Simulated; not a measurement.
**NiBi: convergence with smearing width**

Input of the first run (smearing width 0.3 eV); the others differ in this setting and in those tied to it:

File input.yaml:

```yaml
crystal:
  lattice:
    - [4.1179380196, 0.0, 0.0]
    - [-2.0589690098, 3.5662389362, 0.0]
    - [0.0, 0.0, 5.24380966]
  atoms:
    - { symbol: Bi, position: [0.6666666667, 0.3333333333, 0.75] }
    - { symbol: Bi, position: [0.3333333333, 0.6666666667, 0.25] }
    - { symbol: Ni, position: [0.0, 0.0, 0.0], spin: 1.0, spin_axis: [1.0, 0.0, 0.0] }
    - { symbol: Ni, position: [0.0, 0.0, 0.5], spin: 1.0, spin_axis: [1.0, 0.0, 0.0] }
hamiltonian:
  xc: pbesol
  pseudopotentials: { kind: paw_fr }
magnetization:
  noncollinear: true
  spin_orbit: true
kpoints:
  mp_grid: { grid: [6, 6, 4] }
scf:
  occupations: { method: gaussian, width: 0.3 }
output:
  forces: true
  stress: true
  eigenvalues: true
```

Potentials or basis: built-in PAW.

Launch:

```console
$ dft run input.yaml --threads 2 --pin off --max-ram 5632MiB --backend cpu --events-out ev --progress --plain --runs-dir out
```

The cell comes from a database or a generator and needn't be the stable form of this composition.

Hardware: 2 threads of Arm Neoverse V2, on a shared host.

```
smearing width  energy less the tightest run, at zero smearing (meV/atom)  pressure (GPa)  absolute moment (μB)  SCF cycles  CPU time (s)  peak memory (GiB)
        0.3 eV                                                      -1.66           -1.68                  0.00          15           110               0.89
        0.2 eV                                                      -1.05           -1.76                  0.00          15           110               0.88
       0.15 eV                                                      -0.78           -1.79                  0.00          16           120               0.88
        0.1 eV                                                      -0.40           -1.80                  0.00          16           120               0.89
       0.05 eV                                                      -0.01           -1.81                  0.00          17           120               0.88
      0.025 eV                                                       0.01           -1.84                  0.00          19           130               0.88
       0.01 eV                                                      -0.01           -1.85                  0.07          21           150               0.88
      0.005 eV                                                       0.00           -1.85                  0.07          21           160               0.88
```

Against the tightest run, the energy stays within 1 meV/atom from 0.15 eV on; the pressure stays within 0.1 GPa from 0.2 eV on; the absolute moment stays within 0.02 μB from 0.01 eV on. Narrower smearing needs a denser k mesh, so at a fixed mesh the narrowest width isn't the most accurate. The tightest run that finished is the yardstick and may itself not be fully converged.

Caveat, for the tightest run too: the PAW data sets come from PBE, with cores solved anew for the run's functional, which leaves a small shift of forces and pressure; the starting moments weren't kept; the thresholds are loose for stress.
